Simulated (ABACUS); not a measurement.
Crystal: SiO2.

```xyz
9
Lattice="5.0605 0.0000 0.0000 -2.5303 4.3825 0.0000 0.0000 0.0000 5.5414" Properties=species:S:1:pos:R:3 pbc="T T T"
Si    2.5303    0.0000    0.0000
Si    1.2651    2.1913    3.6942
Si   -1.2651    2.1913    1.8471
O    -0.9468    3.4683    0.9236
O     0.0000    1.8284    2.7707
O     1.5835    0.9142    4.6178
O     3.4770    0.9142    0.9236
O     2.5303    2.5541    2.7707
O     0.9468    3.4683    4.6178
```

The cell comes from a database or a generator and needn't be the stable form of this composition.

| Item | Value |
| --- | --- |
| Program | ABACUS 3.10.1 |
| Task | single point |
| Functional | PBE |
| Potentials or basis | PseudoDojo NC SR 0.4.1 PBE standard |
| Cutoff | 1361 eV |
| Density cutoff | 5442 eV |
| Basis | DZP LCAO (the cutoffs set its grid) |
| k mesh | 6 × 6 × 5 |
| Occupations | fermi-dirac, width 0.05 eV |
| Spin | no spin polarisation |

On this cell: pressure 8.5 GPa; largest force 0.681 eV/Å; band gap on the k mesh 6.23 eV, indirect (least direct gap 6.43 eV).

The same run follows on a disturbed copy (atoms moved at random, drawn with an rms of 0.05 Å):

```
CELL_PARAMETERS angstrom
5.06052 0.00000 0.00000
-2.53026 4.38254 0.00000
0.00000 0.00000 5.54135
ATOMIC_POSITIONS crystal
Si 0.50288 0.99675 0.99721
Si 0.50824 0.50280 0.66394
Si 0.00324 0.50177 0.33642
O 0.20755 0.77955 0.17453
O 0.20682 0.41507 0.50556
O 0.41730 0.21100 0.82770
O 0.80260 0.21799 0.15824
O 0.77796 0.59101 0.49798
O 0.58761 0.79657 0.82894
```

Problem. What does the disturbed cell give?

Solution. The energy moves by +47.3 meV/atom; pressure 9.5 GPa; largest force 5.980 eV/Å; band gap on the k mesh 6.13 eV, indirect (least direct gap 6.33 eV).

Forces in eV/Å, atoms in the order of the input:
```
Si  -1.273  0.763  0.866
Si  -3.276 -0.652  1.949
Si  -1.411 -1.563  1.768
O    0.850  3.572 -2.356
O   -0.596 -0.649  0.066
O    0.258 -1.657  1.292
O   -0.068 -0.865 -0.023
O    4.767  1.063 -3.451
O    0.749 -0.012 -0.110
```

Stress tensor (GPa, compression positive):
```
 8.27  1.82 -3.11
 1.82 10.52 -2.60
-3.11 -2.60  9.69
```

Caveats: the atomic orbitals were generated for these runs and aren't a published set; an odd mesh through Γ misses points on the zone boundary, where band edges often lie; the basis of atomic orbitals isn't converged, which shifts pressures, moduli and gaps.

Time and hardware: of two timed runs behind this (PBE single point; inputs of 9 atoms), the shorter took 5.8 s of wall time and the longer 12 s, on 4 MPI ranks of Intel Xeon 6975P-C (Granite Rapids). Launch command: `OMP_NUM_THREADS=1 mpirun -np 4 abacus > log`. The hosts were shared with other jobs, which can slow a run.
